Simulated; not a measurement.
Crystal: YSb2.

```
CELL_PARAMETERS angstrom
1.80125 -3.18501 0.00000
1.80125 3.18501 0.00000
0.00000 0.00000 7.51645
ATOMIC_POSITIONS crystal
Sb 0.00000 0.50000 0.32623
Sb 0.50000 0.00000 0.67376
Y 0.00000 0.00000 0.00000
```

The cell comes from a database or a generator and needn't be the stable form of this composition.

Base run:

| Quantity | Value |
| --- | --- |
| Program | unnamed code |
| Functional | PBE |
| Potentials or basis | built-in PAW |
| Cutoff | 420 eV (not typed: the program's choice for these potentials) |
| k mesh | 9 × 9 × 4 |
| Occupations | fermi-dirac, width 0.05 eV |
| Spin | no spin polarisation |
| Hubbard terms | Y d U = 4 eV |

Its results: band gap on the k mesh none (metal or under the smearing width); pressure 3.3 GPa; largest force 0.215 eV/Å.

**Question.** After a change of settings the same cell gave: band gap on the k mesh none (metal or under the smearing width); pressure 2.4 GPa; largest force 0.135 eV/Å. Which change was it?
A. hubbard terms from Y d U = 4 eV to Y d U = 3 eV
B. hubbard terms from Y d U = 4 eV to none; hubbard projectors from ortho-atomic (the default) to none
C. hubbard terms from Y d U = 4 eV to Y d U = 1 eV

**Answer.** A.

Caveats: spin-orbit coupling is left out, which moves the levels of the heavy elements; U without spin polarisation on a metal has little footing; the U is typed as a test and isn't derived for this compound.

Wall times with 3 atoms in the input: PBE+U band structure (7 runs), 21 to 28 s each; PBE band structure, 24 s. They ran on 2 threads of Arm Neoverse V1. Launch command: `dft run input.yaml --threads 2 --pin off --max-ram 5632MiB --backend cpu --events-out ev --progress --plain --runs-dir out`. This isn't a like-for-like benchmark. The hosts were shared, so the times are rough. The program was a development build.
